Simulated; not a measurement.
## Response of SiO₂ to small distortions

```yaml
crystal:
  lattice:
    - [-2.37405, 2.37405, 3.74400]
    - [2.37405, -2.37405, 3.74400]
    - [2.37405, 2.37405, -3.74400]
  atoms:
    - { symbol: Si, position: [0.00000, 0.00000, 0.00000] }
    - { symbol: Si, position: [0.75000, 0.25000, 0.50000] }
    - { symbol: O, position: [0.99838, 0.62500, 0.87338] }
    - { symbol: O, position: [0.37500, 0.24838, 0.37338] }
    - { symbol: O, position: [0.75162, 0.12500, 0.12662] }
    - { symbol: O, position: [0.87500, 0.00162, 0.62662] }
```

Atom numbers follow the list: Si1, Si2, O3, O4, O5, O6.

The cell is COD entry 9006285, as deposited and not checked against the literature; nothing was relaxed.

Level of theory: DFT, PBEsol, PAW with the program's default frozen-core files, scalar-relativistic.

Settings: a Γ-centred 7×7×7 k mesh, Fermi–Dirac smearing of 0.03 eV, cutoff 420 eV, no spin polarisation; the PAW files were made with PBE, and the program remakes their frozen cores for this functional.

The unchanged cell is at 1.08 GPa.

Semilocal functionals give too small gaps.

x, y and z are the Cartesian axes of the cell as listed; fractional coordinates follow a strain, and an engineering shear is twice the off-diagonal strain component.

Vzz stands for the principal value of largest size of the field-gradient tensor, whatever its axis.

Problem. One change gave: energy change +8.2 meV/atom; stress change (xx, yy, zz, yz, xz, xy) 0.20, 0.20, 0.19, -3.57, -3.57, -2.13 GPa, compression positive; change of the force on Si1 (-0.096, 0.937, 0.414) eV/Å; Vzz in 10²¹ V/m²: Si1 -0.61 → -0.81 (η = 0.98), O3 8.77 → 9.21 (η = 0.30), O5 8.77 → 8.34 (η = 0.34); gap on the k mesh 5.97 → 5.93 eV. Which change was it?
A. equal xy, yz and zx engineering shear strains of +2 %
B. equal xy, yz and zx engineering shear strains of -3 %
C. equal xy, yz and zx engineering shear strains of +1 %
D. equal xy, yz and zx engineering shear strains of +3 %
E. equal xy, yz and zx engineering shear strains of -1 %
F. equal xy, yz and zx engineering shear strains of -2 %

Solution. A. For equal xy, yz and zx engineering shear strains of -3 %: energy change +19.5 meV/atom; stress change (xx, yy, zz, yz, xz, xy) 0.47, 0.47, 0.45, 5.65, 5.65, 3.46 GPa, compression positive; change of the force on Si1 (0.016, -1.558, -0.768) eV/Å; Vzz in 10²¹ V/m²: Si1 -0.61 → -1.20 (η = 0.66), O3 8.77 → 8.19 (η = 0.34), O5 8.77 → 9.39 (η = 0.30); gap on the k mesh 5.97 → 5.89 eV. For equal xy, yz and zx engineering shear strains of -1 %: energy change +2.1 meV/atom; stress change (xx, yy, zz, yz, xz, xy) 0.05, 0.05, 0.05, 1.84, 1.84, 1.12 GPa, compression positive; change of the force on Si1 (0.023, -0.497, -0.235) eV/Å; Vzz in 10²¹ V/m²: Si1 -0.61 → -0.68 (η = 0.50), O3 8.77 → 8.56 (η = 0.33), O5 8.77 → 8.98 (η = 0.31); gap on the k mesh 5.97 → 5.96 eV. For equal xy, yz and zx engineering shear strains of -2 %: energy change +8.5 meV/atom; stress change (xx, yy, zz, yz, xz, xy) 0.21, 0.21, 0.20, 3.72, 3.72, 2.27 GPa, compression positive; change of the force on Si1 (0.028, -1.015, -0.490) eV/Å; Vzz in 10²¹ V/m²: Si1 -0.61 → -0.90 (η = 0.66), O3 8.77 → 8.37 (η = 0.33), O5 8.77 → 9.18 (η = 0.31); gap on the k mesh 5.97 → 5.93 eV. For equal xy, yz and zx engineering shear strains of +1 %: energy change +2.1 meV/atom; stress change (xx, yy, zz, yz, xz, xy) 0.05, 0.05, 0.05, -1.80, -1.80, -1.08 GPa, compression positive; change of the force on Si2 (0.477, -0.040, 0.216) eV/Å; Vzz in 10²¹ V/m²: Si1 -0.61 → -0.67 (η = 0.60), O3 8.77 → 8.98 (η = 0.31), O5 8.77 → 8.56 (η = 0.33); gap on the k mesh 5.97 → 5.96 eV. For equal xy, yz and zx engineering shear strains of +3 %: energy change +18.2 meV/atom; stress change (xx, yy, zz, yz, xz, xy) 0.44, 0.44, 0.42, -5.31, -5.31, -3.15 GPa, compression positive; change of the force on Si1 (-0.170, 1.383, 0.597) eV/Å; Vzz in 10²¹ V/m²: Si1 -0.61 → 1.09 (η = 0.85), O3 8.77 → 9.44 (η = 0.29), O5 8.77 → 8.12 (η = 0.35); gap on the k mesh 5.97 → 5.89 eV.

Time and hardware: 7 timed runs behind this (inputs of 6 atoms) needed 8.9 to 37 s of wall time each (median 11 s), on 2 threads of Arm Neoverse V2 or Intel Xeon Platinum 8375C (Ice Lake). Launch command: `dft run input.yaml --threads 2 --pin off --max-ram 8192MiB --backend cpu --events-out ev --progress --plain --runs-dir out`. The hosts were shared, and the program was a development build.
